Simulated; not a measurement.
Cu3Sn (P6_3/mmc), two-dimensional strain map

Method: DFT PBEsol, scalar-relativistic, plane waves, PAW. The runs took a 420 eV cutoff, a Γ-centred 12×12×10 mesh and Gaussian smearing (0.15 eV). No spin polarisation. Energies are free energies at this smearing, counted from the undisturbed cell; pressure is positive in compression.

The undisturbed cell (relaxed at this level; it needn't be the usual structure):

```xyz
8
Lattice="5.4539 0.0000 0.0000 -2.7269 4.7232 0.0000 0.0000 0.0000 4.2924" Properties=species:S:1:pos:R:3 pbc="T T T"
Cu   -1.4497    3.9858    3.2193
Cu    1.2772    0.7374    1.0731
Cu    2.7269    3.2484    1.0731
Cu    0.0000    1.4748    3.2193
Cu    1.4497    3.9858    3.2193
Cu    4.1767    0.7374    1.0731
Sn    0.0000    3.1488    1.0731
Sn    2.7269    1.5744    3.2193
```

The cell is strained by p along both x and y and by q along z, fractional coordinates fixed. Points are written (p, q).

Energy above the undisturbed cell in meV/atom (a dash: not computed):

```csv
p \ q,-0.080,-0.040,0.000,0.040,0.080
-0.080,463.6,318.1,232.3,185.2,163.8
-0.040,192.5,–,51.7,–,–
0.000,64.6,–,0.0,–,52.0
0.080,65.5,–,116.3,–,240.8
```

Pressure in GPa:

```
 p \ q  -0.080  -0.040  0.000  0.040  0.080
-0.080    62.3    46.7   35.0   26.4   19.8
-0.040    33.9       –   13.5      –      –
 0.000    15.1       –    0.0      –   -7.8
 0.080    -5.3       –  -13.2      –  -16.8
```

Run times: 13 of the runs behind this (PBEsol single point; inputs of 8 atoms) took 12 to 19 s of wall time each (median 14 s), on 2 threads of AMD EPYC 9R45 (Zen 5) or Intel Xeon 6975P-C (Granite Rapids). Launch command: `dft run input.yaml --threads 2 --pin off --max-ram 5120MiB --backend cpu --events-out ev --progress --plain --runs-dir out`. The hosts were shared, so the times are rough. The program was a development build.
